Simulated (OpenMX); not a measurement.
# HfN (Fm-3m) in OpenMX: reference runs, part 2 of 2

OpenMX 3.8.5.

**3. Single point, PBE (atoms moved at random, drawn with an rms of 0.05 Å)**

File HfN.dat:

```
System.CurrrentDirectory             ./
System.Name                          HfN
DATA.PATH                            ./DFT_DATA13
level.of.stdout                      1
level.of.fileout                     0
Species.Number                       2
<Definition.of.Atomic.Species
  Hf  Hf7.0-s3p2d2f1         Hf_PBE13
  N   N6.0-s2p2d1            N_PBE13
Definition.of.Atomic.Species>

Atoms.Number                         2
Atoms.SpeciesAndCoordinates.Unit     FRAC
<Atoms.SpeciesAndCoordinates
    1  Hf    0.0255780000    0.0115180000   -0.0135500000   6.000  6.000
    2  N     0.4868130000    0.5028510000    0.5136500000   2.500  2.500
Atoms.SpeciesAndCoordinates>

Atoms.UnitVectors.Unit               Ang
<Atoms.UnitVectors
     0.0000000000    2.2560000000    2.2560000000
     2.2560000000    0.0000000000    2.2560000000
     2.2560000000    2.2560000000    0.0000000000
Atoms.UnitVectors>

scf.XcType                           GGA-PBE
scf.SpinPolarization                 off
scf.ElectronicTemperature            580.226
scf.energycutoff                     400.0
scf.maxIter                          100
scf.EigenvalueSolver                 band
scf.Kgrid                            11 11 11
scf.Mixing.Type                      rmm-diisk
scf.Init.Mixing.Weight               0.05
scf.Min.Mixing.Weight                0.001
scf.Max.Mixing.Weight                0.3
scf.Mixing.History                   25
scf.Mixing.StartPulay                8
scf.criterion                        1.0e-8
scf.stress.tensor                    on
MD.Type                              nomd
```

Potentials or basis: OpenMX 2013 PBE set, Hf7.0-s3p2d2f1, N6.0-s2p2d1, grid cutoff 400 Ry.

On the command line:

```bash
openmx HfN.dat -nt 1 > HfN.std
```

HfN.out:

```text
Required cutoff energy (Ryd) for 3D-grids = 400.0000
      Used cutoff energy (Ryd) for 3D-grids = 417.0471, 417.0471, 417.0471
  Num. of grids of a-, b-, and c-axes = 32, 32, 32

  Num.Grid1.    32
  Num.Grid2.    32
  Num.Grid3.    32

  Cell_Volume =    154.968628302677 (Bohr^3)
  GridVol     =      0.004729267221 (Bohr^3)
  Cell vectors (bohr) of the grid cell (gtv)
    gtv_a =  0.000000000000,  0.133225682195,  0.133225682195
    gtv_b =  0.133225682195,  0.000000000000,  0.133225682195
    gtv_c =  0.133225682195,  0.133225682195,  0.000000000000
    |gtv_a| =  0.188409566616
    |gtv_b| =  0.188409566616
    |gtv_c| =  0.188409566616

***********************************************************

***********************************************************
                  SCF history at MD= 1
***********************************************************

   SCF=   1  NormRD=  1.000000000000  Uele= -17.139649077138
   SCF=   2  NormRD=  1.798114933031  Uele= -17.111333368843
   SCF=   3  NormRD=  1.732228559603  Uele= -17.106250947522
   SCF=   4  NormRD=  0.863532265430  Uele= -17.045776968443
   SCF=   5  NormRD=  0.387410850256  Uele= -17.021705904377
   SCF=   6  NormRD=  0.271417595510  Uele= -17.023280984685
   SCF=   7  NormRD=  0.193993558388  Uele= -17.031862672392
   SCF=   8  NormRD=  0.134084477945  Uele= -17.037441488844
   SCF=   9  NormRD=  0.005535992424  Uele= -17.044724403557
   SCF=  10  NormRD=  0.004682626973  Uele= -17.041849115556
   SCF=  11  NormRD=  0.000409244463  Uele= -17.042048144736
   SCF=  12  NormRD=  0.000064809037  Uele= -17.042074793914
   SCF=  13  NormRD=  0.000006232800  Uele= -17.042068541691
   SCF=  14  NormRD=  0.000000675693  Uele= -17.042067032712
   SCF=  15  NormRD=  0.000000046467  Uele= -17.042066747863
   SCF=  16  NormRD=  0.000000011691  Uele= -17.042066726251
   SCF=  17  NormRD=  0.000000000913  Uele= -17.042066725216

***********************************************************
        Total energy (Hartree) at MD = 1
***********************************************************

  Uele.        -17.042066725216

  Ukin.         22.457087340603
  UH0.       -1107.691343284302
  UH1.           0.027614816450
  Una.         -25.429738623015
  Unl.          -1.695967211088
  Uxc0.         -7.322817028341
  Uxc1.         -7.322817028341
  Ucore.      1062.919494615139
  Uhub.          0.000000000000
  Ucs.           0.000000000000
  Uzs.           0.000000000000
  Uzo.           0.000000000000
  Uef.           0.000000000000
  UvdW           0.000000000000
  Utot.        -64.058486402896

  Note:
[... 19 lines left out ...]
  (see also PRB 72, 045121(2005) for the energy contributions)

  Chemical potential (Hartree)      -0.180815837998

***********************************************************
           Eigenvalues (Hartree) of SCF KS-eq.
***********************************************************

   Chemical Potential (Hatree) =  -0.18081583799802
   Number of States            =  17.00000000000003
   Eigenvalues
              Up-spin           Down-spin

   kloop=0
   k1=  -0.45454 k2=  -0.45455 k3=  -0.45454

    1   -2.48334382227659  -2.48334382227659
    2   -1.35292794376091  -1.35292794376091
    3   -1.32037750972925  -1.32037750972925
    4   -1.31987982474282  -1.31987982474282
    5   -0.72517419958443  -0.72517419958443
    6   -0.50040866864102  -0.50040866864102
[... 8 lines left out ...]
   15    0.28387167440307   0.28387167440307
   16    0.31221655114363   0.31221655114363
   [... 23 higher levels ...]

   kloop=1
   k1=  -0.45454 k2=  -0.45455 k3=  -0.36363

    1   -2.48338472639483  -2.48338472639483
    2   -1.35075959236740  -1.35075959236740
    3   -1.32159467238370  -1.32159467238370
    4   -1.32071511221622  -1.32071511221622
    5   -0.73302995891999  -0.73302995891999
    6   -0.48697670013523  -0.48697670013523
[... 8 lines left out ...]
   15    0.26806458052648   0.26806458052648
   16    0.32656350986854   0.32656350986854
   [... 23 higher levels ...]

   [... 663 further k-points ...]

   kloop=665
   k1=   0.00000 k2=  -0.00000 k3=   0.00000

    1   -2.48576857896409  -2.48576857896409
    2   -1.31713342106417  -1.31713342106417
    3   -1.31639688131592  -1.31639688131592
    4   -1.31634201605031  -1.31634201605031
    5   -0.82118616583277  -0.82118616583277
    6   -0.30080437197159  -0.30080437197159
[... 8 lines left out ...]
   15    0.15898901055535   0.15898901055535
   16    0.88202365174434   0.88202365174434
   [... 23 higher levels ...]

***********************************************************
                   Mulliken populations
***********************************************************

  Total spin moment (muB)   0.000000000

                    Up spin      Down spin     Sum           Diff
      1   Hf      5.675426665  5.675426665  11.350853330   0.000000000
      2    N      2.824573335  2.824573335   5.649146670   0.000000000

 Sum of MulP: up   =     8.50000 down          =     8.50000
              total=    17.00000 ideal(neutral)=    17.00000

  Decomposed Mulliken populations

    1   Hf          Up spin      Down spin     Sum           Diff
            multiple
  s           0    1.001231697  1.001231697   2.002463395   0.000000000
   sum over m      1.001231697  1.001231697   2.002463395   0.000000000
  s           1    0.166233512  0.166233512   0.332467024   0.000000000
   sum over m      0.166233512  0.166233512   0.332467024   0.000000000
  s           2    0.020361622  0.020361622   0.040723244   0.000000000
   sum over m      0.020361622  0.020361622   0.040723244   0.000000000
   sum over m+mul  1.187826831  1.187826831   2.375653663   0.000000000
  px          0    0.998758892  0.998758892   1.997517783   0.000000000
  py          0    0.998802864  0.998802864   1.997605729   0.000000000
  pz          0    0.998293227  0.998293227   1.996586454   0.000000000
   sum over m      2.995854983  2.995854983   5.991709966   0.000000000
  px          1    0.062136381  0.062136381   0.124272762   0.000000000
  py          1    0.062148963  0.062148963   0.124297926   0.000000000
  pz          1    0.062161956  0.062161956   0.124323912   0.000000000
   sum over m      0.186447300  0.186447300   0.372894600   0.000000000
   sum over m+mul  3.182302283  3.182302283   6.364604566   0.000000000
  d3z^2-r^2   0    0.213696180  0.213696180   0.427392360   0.000000000
  dx^2-y^2    0    0.209556933  0.209556933   0.419113867   0.000000000
  dxy         0    0.240163213  0.240163213   0.480326426   0.000000000
  dxz         0    0.235331339  0.235331339   0.470662678   0.000000000
  dyz         0    0.235784877  0.235784877   0.471569755   0.000000000
   sum over m      1.134532543  1.134532543   2.269065085   0.000000000
  d3z^2-r^2   1    0.003999072  0.003999072   0.007998144   0.000000000
  dx^2-y^2    1    0.003680534  0.003680534   0.007361069   0.000000000
  dxy         1   -0.007762645 -0.007762645  -0.015525289   0.000000000
  dxz         1   -0.008030754 -0.008030754  -0.016061508   0.000000000
  dyz         1   -0.008000475 -0.008000475  -0.016000951   0.000000000
   sum over m     -0.016114267 -0.016114267  -0.032228535   0.000000000
   sum over m+mul  1.118418275  1.118418275   2.236836550   0.000000000
  f5z^2-3r^2  0    0.035850426  0.035850426   0.071700852   0.000000000
  f5xz^2-xr^2 0    0.025903904  0.025903904   0.051807809   0.000000000
  f5yz^2-yr^2 0    0.025964310  0.025964310   0.051928620   0.000000000
  fzx^2-zy^2  0    0.017730346  0.017730346   0.035460692   0.000000000
  fxyz        0    0.022489231  0.022489231   0.044978461   0.000000000
  fx^3-3*xy^2 0    0.029399120  0.029399120   0.058798241   0.000000000
  f3yx^2-y^3  0    0.029541938  0.029541938   0.059083876   0.000000000
   sum over m      0.186879275  0.186879275   0.373758551   0.000000000
   sum over m+mul  0.186879275  0.186879275   0.373758551   0.000000000

    2    N          Up spin      Down spin     Sum           Diff
            multiple
  s           0    0.825780788  0.825780788   1.651561575   0.000000000
   sum over m      0.825780788  0.825780788   1.651561575   0.000000000
  s           1    0.004032372  0.004032372   0.008064745   0.000000000
   sum over m      0.004032372  0.004032372   0.008064745   0.000000000
   sum over m+mul  0.829813160  0.829813160   1.659626320   0.000000000
  px          0    0.657904522  0.657904522   1.315809043   0.000000000
  py          0    0.657840881  0.657840881   1.315681762   0.000000000
  pz          0    0.658512857  0.658512857   1.317025713   0.000000000
   sum over m      1.974258259  1.974258259   3.948516519   0.000000000
  px          1   -0.002585971 -0.002585971  -0.005171942   0.000000000
  py          1   -0.002566624 -0.002566624  -0.005133247   0.000000000
  pz          1   -0.002744339 -0.002744339  -0.005488678   0.000000000
   sum over m     -0.007896933 -0.007896933  -0.015793867   0.000000000
   sum over m+mul  1.966361326  1.966361326   3.932722652   0.000000000
  d3z^2-r^2   0    0.003307546  0.003307546   0.006615093   0.000000000
  dx^2-y^2    0    0.003126090  0.003126090   0.006252180   0.000000000
  dxy         0    0.007374219  0.007374219   0.014748438   0.000000000
  dxz         0    0.007291039  0.007291039   0.014582078   0.000000000
  dyz         0    0.007299955  0.007299955   0.014599910   0.000000000
   sum over m      0.028398849  0.028398849   0.056797699   0.000000000
   sum over m+mul  0.028398849  0.028398849   0.056797699   0.000000000

***********************************************************
       xyz-coordinates (Ang) and forces (Hartree/Bohr)
***********************************************************

<coordinates.forces
  2
    1    Hf     2.25142   2.28314   0.08369   0.010422883226 -0.006322478041 -0.026054761983
    2     N     2.29323   2.25704   2.23268  -0.010398095826  0.006362386136  0.026020845225
coordinates.forces>

***********************************************************
       Fractional coordinates of the final structure
***********************************************************

     1     Hf     0.02557800000000   0.01151800000000   0.98645000000000
     2      N     0.48681300000000   0.50285100000000   0.51365000000000
```

Results:

| Quantity | Value |
| --- | --- |
| Free energy | -1743.1261 eV |
| Pressure | 7.1 GPa |
| Largest force | 1.479 eV/Å |
| Band gap on the k mesh | none (metal or under the smearing width) |
| Mulliken charges | Hf +0.65; N -0.65 e |

Forces in eV/Å, atoms in the order of the input:
```
Hf   0.536 -0.325 -1.340
N   -0.535  0.327  1.338
```

Caveat: Mulliken charges move with the basis; the basis of atomic orbitals isn't converged, which shifts pressures, moduli and gaps. The run has no spin-orbit coupling, so splittings on Hf are missing.
